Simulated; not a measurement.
# TaNO: field gradients at two levels of theory

Cell: a structure deposited in the COD whose atoms were relaxed with PBE, the cell held.

Space group P2_1/c (No. 14); a = 4.9900, b = 5.0500, c = 5.2000 Å, β = 99.80°.

| site | Wyckoff | site symmetry | x | y | z |
| --- | --- | --- | --- | --- | --- |
| Ta | 4e | 1 | 0.2938 | 0.0456 | 0.2159 |
| N | 4e | 1 | 0.4428 | 0.7559 | 0.4798 |
| O | 4e | 1 | 0.0621 | 0.3258 | 0.3467 |

One atom of each set is listed.

First run. Computed with an electronic-structure code: DFT, PBE, plane waves and PAW, scalar-relativistic, 420 eV cutoff, Γ-centred 6×6×6 k-points, Fermi–Dirac smearing 0.02 eV.

```
site  V_zz (10²¹ V/m²)     η
  Ta            -13.25  0.80
   N              1.12  0.48
   O             -2.94  0.87
```

Second run. The same atoms and settings, except that the functional is PBEsol.

Q: Given the first result, estimate the second.

A: 

```
site    V_zz     η  change of V_zz
  Ta  -13.26  0.78           -0.01
   N    1.15  0.49           +0.03
   O   -2.80  0.87           +0.14
```

The largest change of V_zz is on O, from -2.94 to -2.80. In per cent, |V_zz| changes by 0 on Ta, +3 on N, -5 on O (all sites that start above 0.5).

Without spin–orbit coupling the gradients at and beside Ta can be off by some per cent, at some sites by more.
For the first run: With these PAW files V_zz is typically within 2 to 3 % of all-electron values, but misses above 10 % occur on Ta.
For the second run: At this cell the PBEsol pressure is -5 GPa, so with PBEsol the cell would shrink if it were relaxed.

Time and hardware: of two timed runs behind this (inputs of 12 atoms), the shorter took 18 s of wall time and the longer 47 s, on 4 threads of Arm Neoverse V1 or Intel Xeon Platinum 8259CL (Skylake/Cascade Lake). Launch command: `dft run input.yaml --threads 4 --pin off --max-ram 8192MiB --backend cpu --events-out ev --progress --plain --runs-dir out`. The hosts were shared, and the program was a development build.
